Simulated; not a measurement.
# CaGe2: equation of state with PBE

Crystal: CaGe2.

```
CELL_PARAMETERS angstrom
4.00464 0.00000 0.00000
-2.00232 3.46812 0.00000
0.00000 0.00000 10.16286
ATOMIC_POSITIONS crystal
Ge 0.00000 0.00000 0.50021
Ge 0.00000 0.00000 0.00021
Ge 0.66667 0.33333 0.10454
Ge 0.33333 0.66667 0.60454
Ca 0.66667 0.33333 0.79226
Ca 0.33333 0.66667 0.29226
```

The cell comes from a database or a generator and needn't be the stable form of this composition.

| Item | Value |
| --- | --- |
| Program | unnamed code |
| Task | equation of state |
| Functional | PBE |
| Potentials or basis | built-in PAW |
| Cutoff | 420 eV |
| Density cutoff | 1680 eV |
| k mesh | 8 × 8 × 3 |
| Occupations | fermi-dirac, width 0.05 eV |
| Spin | no spin polarisation |

```json
{
  "Equilibrium volume": "24.13 Å³/atom",
  "Bulk modulus at fixed shape and positions": "51 GPa",
  "Pressure derivative of the bulk modulus": "4.4"
}
```

Energy against volume, from the lowest point:
```tsv
volume (Å³/atom)	energy (meV/atom)
22.113	31.21
22.584	17.60
23.054	8.14
23.525	2.41
23.995	0.00
24.466	0.59
24.936	3.92
```

All runs of the series together: 35 s on 2 threads of Arm Neoverse V2 (shared host).

Caveat: the cell was scaled at fixed shape and fractional positions, which overstates the stiffness of a crystal with free parameters, most of all of layers and chains.
